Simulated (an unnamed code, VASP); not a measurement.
## MoSe2: VASP beside the unnamed code

```xyz
6
Lattice="3.2880 0.0000 0.0000 -1.6440 2.8475 0.0000 0.0000 0.0000 12.9000" Properties=species:S:1:pos:R:3 pbc="T T T"
Mo    1.6440    0.9492    9.6750
Mo    0.0000    1.8983    3.2250
Se    1.6440    0.9492    4.8375
Se    0.0000    1.8983   11.2875
Se    1.6440    0.9492    1.6125
Se    0.0000    1.8983    8.0625
```

Alike in both runs: task band structure; functional r2SCAN; k mesh 9 × 9 × 2; occupations fermi-dirac, width 0.05 eV; no spin polarisation.

|  | VASP | unnamed code |
| --- | --- | --- |
| version | VASP 6.6.1 | unnamed code |
| potentials or method | VASP PAW PBE potentials, release 64 (Mo_sv, Se) | unnamed-code PAW |
| plane-wave cutoff (eV) | 520 | 500 |
| valence electrons in the cell | 52 | 92 |

|  | VASP | unnamed code | unnamed code less VASP |
| --- | --- | --- | --- |
| gap on the k mesh at the Fermi level (eV) | 0.95 | 0.96 | +0.006 |
| least direct gap on the mesh (eV) | 1.48 | 1.48 | -0.003 |
| gap along the band path (eV) | 0.95 | 0.96 | +0.006 |
| pressure (GPa) | 7.1 | 6.7 | -0.34 |
| largest component of the traceless stress (GPa) | 2.69 | 2.62 | -0.075 |
| rms of the force components (eV/Å) | 0.440 | 0.417 | -0.0223 |

Atom by atom the forces differ by 0.022 eV/Å (rms over components). The two sets of potentials don't hold the same shells in valence.

Caveats: the cell's inner coordinates are idealised or old, which leaves forces on the atoms; the PAW data sets were made with another functional, which shifts forces and pressure a little (VASP); the PAW data sets come from PBE, with cores solved anew for the run's functional, which leaves a small shift of forces and pressure (unnamed code). r2SCAN opens gaps a little over a GGA but as a rule still falls short of measured ones.

Time and hardware:

- unnamed code: 49 s of wall time on 2 threads of an Intel Xeon at 2.5 GHz (Skylake/Cascade Lake), started by `dft run input.yaml --threads 2 --pin off --max-ram 5632MiB --backend cpu --events-out ev --progress --plain --runs-dir out`.

Each run was timed once on a host shared with other jobs, which can slow it. A run may also have computed things that aren't shown. The unnamed code was a development build. These times show the scale of the cost.
